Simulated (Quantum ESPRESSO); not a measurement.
Crystal: SiC (Moissanite 3C).

```
Si C
1.0
     0.00000    2.17900    2.17900
     2.17900    0.00000    2.17900
     2.17900    2.17900    0.00000
Si C
1 1
Direct
  0.00000 0.00000 0.00000
  0.75000 0.75000 0.75000
```

```yaml
Program: Quantum ESPRESSO 7.5
Task: phonons
Functional: PBE
Potentials_or_basis: GBRV 1.5 PBE
Cutoff: 612 eV
Density_cutoff: 4898 eV
k_mesh: 6 × 6 × 6, shifted
Occupations: fermi-dirac, width 0.05 eV
Spin: no spin polarisation
Mixing_beta: 0.5
Most_SCF_iterations: 120
SCF_threshold: 4e-10 Ry
```

The cell and the atoms were relaxed first, to 10.49 Å³/atom (a = 3.096 Å, b = 3.096 Å, c = 3.096 Å, α = 60.00°, β = 60.00°, γ = 60.00°), and the response was taken there.

The first run showed a gap, so the response started from a second, tighter run with fixed occupations.

Question: Where do the zone-centre optical modes lie?

Answer: T2 at 776 cm⁻¹ (IR and Raman). Polar modes are given without the macroscopic field (transverse values).

Optical modes at Γ, degenerate ones joined, polar ones without the macroscopic field:
```
cm⁻¹  components  symmetry     active in  IR intensity, summed ((D/Å)²/amu)
 776           3        T2  IR and Raman                              60.37
```

Zone-centre frequencies without and with the macroscopic field along z (cm⁻¹):
|  | optical modes in rising order |
| --- | --- |
| without | 776 776 776 |
| with the field | 776 776 946 |

Born effective charge tensors (e):
atom 1, Si
```
2.71 0.00 0.00
0.00 2.71 0.00
0.00 0.00 2.71
```
atom 2, C
```
-2.71  0.00  0.00
 0.00 -2.71  0.00
 0.00  0.00 -2.71
```

Electronic dielectric tensor:
```
6.99 0.00 0.00
0.00 6.99 0.00
0.00 0.00 6.99
```

Static dielectric tensor, electrons and zone-centre modes:
```
10.38  0.00  0.00
 0.00 10.38  0.00
 0.00  0.00 10.38
```

The PBE phonon run behind this needed 55 s (wall time) on one thread of Arm Neoverse V2. The host was shared, so the time is rough.
